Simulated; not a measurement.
A plane-wave DFT run (scalar-relativistic PAW potentials unless the input names others): input and command.

```yaml
crystal:
  lattice:
    - [2.3121249718, 1.1827358004, 7.0624027814]
    - [-1.8098561485, 1.2488515717, 6.9003669913]
    - [0.3083923492, -2.254542756, 6.9507381004]
  atoms:
    - { symbol: "Y", position: [0.2821180521, 0.1783186686, 0.2939912068] }
    - { symbol: "Y", position: [0.7031679387, 0.7354627973, 0.8088459947] }
    - { symbol: O, position: [0.1153449725, 0.1341575479, 0.108558441] }
    - { symbol: O, position: [0.9268806195, 0.9085636512, 0.7913671285] }
    - { symbol: F, position: [0.3686073945, 0.3589020015, 0.4022206534] }
    - { symbol: F, position: [0.6038810227, 0.6845953334, 0.5950165755] }
basis:
  ecutwfc: 420
kpoints:
  mp_grid: { grid: [6, 6, 6] }
hamiltonian:
  xc: pbe
scf:
  occupations: { method: gaussian, width: 0.05 }
  convergence: { dr2_threshold: 1.0e-16 }
  max_iter: 75
output:
  forces: true
  eigenvalues: true
  stress: true
```

```bash
dft run input.yaml --threads 1 --pin off --max-ram 2560MiB --backend cpu --events-out ev --progress --plain --runs-dir out
```

Abridged log:
```
Pseudopotentials: kind: paw
Pseudopotential: Y, paw, valence charge 11, recommended cutoff 420 eV (normal)
Pseudopotential: O, paw, valence charge 6, recommended cutoff 420 eV (normal)
Pseudopotential: F, paw, valence charge 7, recommended cutoff 420 eV (normal)
Functional definition: PBE
Crystal: 6 atoms, lattice volume = 99.533 Å³
Basis set: ecut = 420 eV, 1943 PW (Γ), FFT grids on a1−a3, a2−a3, a2, exchange–correlation on 54×60×100 points (8 copies of the dense FFT grid, shifted against one another)
Bands: 30, of which v1, the nominal top of the filled ones, is band 24 counted from 1 (23 counted from 0)
Symmetry: 1 space group operations
Space group: P1 (ITA 1), of the structure as read, at distance tolerance 4.6e-5 Å
k-points: 112 of 216 (time reversal used)
Initial density: superposition of atomic densities (neutral atoms: chi_scale 0, normalization atom), corrected by the library's trained network
Initial wavefunctions: pseudopotential atomic-orbital guess
Functional: x = pbe(κ = 0.804, μ = 0.21951497), c = pbe(β = 0.06672455)
SCF iter   1: F=—  HF=-10458.901003 eV  |F-HF|=—  |Δ(HF+E_count)|=         —  Δρ=2.24e-3  dr2=4.10e-3  ethr=1.77e-3  ⟨swp⟩=4.7  Hψ=13621  notcnv=0
SCF iter   2: F=—  HF=-10458.901470 eV  |F-HF|=—  |Δ(HF+E_count)|=   4.68e-4  Δρ=1.09e-3  dr2=8.02e-4  ethr=8.53e-6  ⟨swp⟩=2.5  Hψ=6874  notcnv=0  defer=3
SCF iter   3: F=—  HF=-10458.901797 eV  |F-HF|=—  |Δ(HF+E_count)|=   3.27e-4  Δρ=4.82e-4  dr2=2.40e-4  ethr=1.67e-6  ⟨swp⟩=2.8  Hψ=5729  notcnv=0
automatic band count: iteration 3 solves 29 bands in place of 30: the levels show a gap, and the empty bands left out lie too high to hold charge; the band table lists the bands solved (type scf.n_extra_bands for more)
SCF iter   4: F=—  HF=-10458.901884 eV  |F-HF|=—  |Δ(HF+E_count)|=   8.63e-5  Δρ=2.13e-4  dr2=4.07e-5  ethr=5.01e-7  ⟨swp⟩=2.0  Hψ=4769  notcnv=0
SCF iter   5: F=—  HF=-10458.901893 eV  |F-HF|=—  |Δ(HF+E_count)|=   9.08e-6  Δρ=9.42e-5  dr2=8.73e-6  ethr=8.47e-8  ⟨swp⟩=2.0  Hψ=4769  notcnv=0
SCF iter   6: F=—  HF=-10458.901897 eV  |F-HF|=—  |Δ(HF+E_count)|=   4.28e-6  Δρ=2.44e-5  dr2=8.27e-7  ethr=1.82e-8  ⟨swp⟩=2.0  Hψ=4374  notcnv=0
SCF iter   7: F=—  HF=-10458.901900 eV  |F-HF|=—  |Δ(HF+E_count)|=   2.51e-6  Δρ=2.03e-5  dr2=2.92e-7  ethr=1.72e-9  ⟨swp⟩=2.0  Hψ=5665  notcnv=0
SCF iter   8: F=—  HF=-10458.901900 eV  |F-HF|=—  |Δ(HF+E_count)|=   5.97e-8  Δρ=4.62e-6  dr2=2.22e-8  ethr=6.08e-10  ⟨swp⟩=2.0  Hψ=5665  notcnv=0
   ...
SCF iter  12: F=—  HF=-10458.901900 eV  |F-HF|=—  |Δ(HF+E_count)|=  1.16e-10  Δρ=1.01e-7  dr2=1.11e-11  ethr=3.49e-13 (applied; sched 1.00e-12)  ⟨swp⟩=2.0  Hψ=5553  notcnv=0  defer=6
SCF iter  13: F=—  HF=-10458.901900 eV  |F-HF|=—  |Δ(HF+E_count)|=  1.09e-11  Δρ=8.15e-8  dr2=6.50e-12  ethr=2.32e-14 (applied; sched 1.00e-12)  ⟨swp⟩=2.0  Hψ=4769  notcnv=0  defer=47
SCF iter  14: F=—  HF=-10458.901900 eV  |F-HF|=—  |Δ(HF+E_count)|=  1.82e-12  Δρ=5.11e-8  dr2=2.48e-12  ethr=1.35e-14 (applied; sched 1.00e-12)  ⟨swp⟩=2.0  Hψ=4769  notcnv=0  defer=47
SCF iter  15: F=—  HF=-10458.901900 eV  |F-HF|=—  |Δ(HF+E_count)|=  7.28e-12  Δρ=2.38e-8  dr2=5.47e-13  ethr=5.16e-15 (applied; sched 1.00e-12)  ⟨swp⟩=2.0  Hψ=3794  notcnv=0  defer=47
SCF iter  16: F=—  HF=-10458.901900 eV  |F-HF|=—  |Δ(HF+E_count)|=  3.64e-12  Δρ=5.76e-9  dr2=3.27e-14  ethr=1.14e-15 (applied; sched 1.00e-12)  ⟨swp⟩=2.0  Hψ=4191  notcnv=0  defer=47
SCF iter  17: F=—  HF=-10458.901900 eV  |F-HF|=—  |Δ(HF+E_count)|=  1.82e-12  Δρ=1.20e-9  dr2=1.37e-15  ethr=6.82e-17 (applied; sched 1.00e-12)  ⟨swp⟩=2.0  Hψ=4759  notcnv=0  defer=47
SCF iter  18: F=—  HF=-10458.901900 eV  |F-HF|=—  |Δ(HF+E_count)|=    0.00e0  Δρ=5.65e-10  dr2=3.38e-16  ethr=2.85e-18 (applied; sched 1.00e-12)  ⟨swp⟩=2.0  Hψ=4662  notcnv=0  defer=47
SCF iter  19: F=-10458.901900 eV  HF=-10458.901900 eV  |F-HF|=3.64e-12  |Δ(HF+E_count)|=    0.00e0  Δρ=2.17e-10  dr2=3.82e-17  ethr=1.00e-12  ⟨swp⟩=3.7  Hψ=6775  notcnv=0
SCF 1 converged in 19 iterations: F = -10458.901900 eV  dr2 = 3.82e-17
SCF converged after 19 iterations
Free energy (F): -10458.901900 eV
Harris-Foulkes:  -10458.901900 eV  (|F-HF|=3.64e-12)
Internal energy: -10458.901900 eV  (E = F + TS)
E sigma→0 (E₀):  -10458.901900 eV
Fermi energy:    8.059446 eV
--- Forces (eV/Å), atoms counted from 1 ---
  atom   1  Y     -0.55525685     0.60354381    -2.90024228
  atom   2  Y     -0.20434767     0.47300667     3.03214077
  atom   3  O      0.44783346    -0.04091417    -1.12306836
  atom   4  O     -0.62843159    -1.10501196     1.22555691
  atom   5  F     -0.16464616     0.44487126    -1.20529536
  atom   6  F      1.10484910    -0.37549588     0.97091110
--- Stress (GPa, compression-positive) ---
      -15.626770      -3.206951      -2.463293
       -3.206951     -11.553616      -2.482563
       -2.463293      -2.482563     -13.724890
  P = ⅓ Tr σ = -13.6351 GPa (-136.351 kbar)
```

One setting here is needlessly strict: a threshold far tighter than needed (scf.convergence.dr2_threshold: not typed → 1e-16). It leaves the result as it was and can only cost iterations: the run converged in 19 SCF iterations (reference: 8) with an energy at zero smearing within 0.01 meV/atom of the reference's, pressure -13.64 GPa, largest force 3.076 eV/Å, gap on the mesh 2.78 eV. A reference run from the same start on usual settings converged with pressure -13.64 GPa, largest force 3.076 eV/Å, gap on the mesh 2.78 eV.

It took 12 s on 1 thread of AMD EPYC 9R45 96-Core Processor (Zen 5), on a shared host, peak memory 0.56 GiB.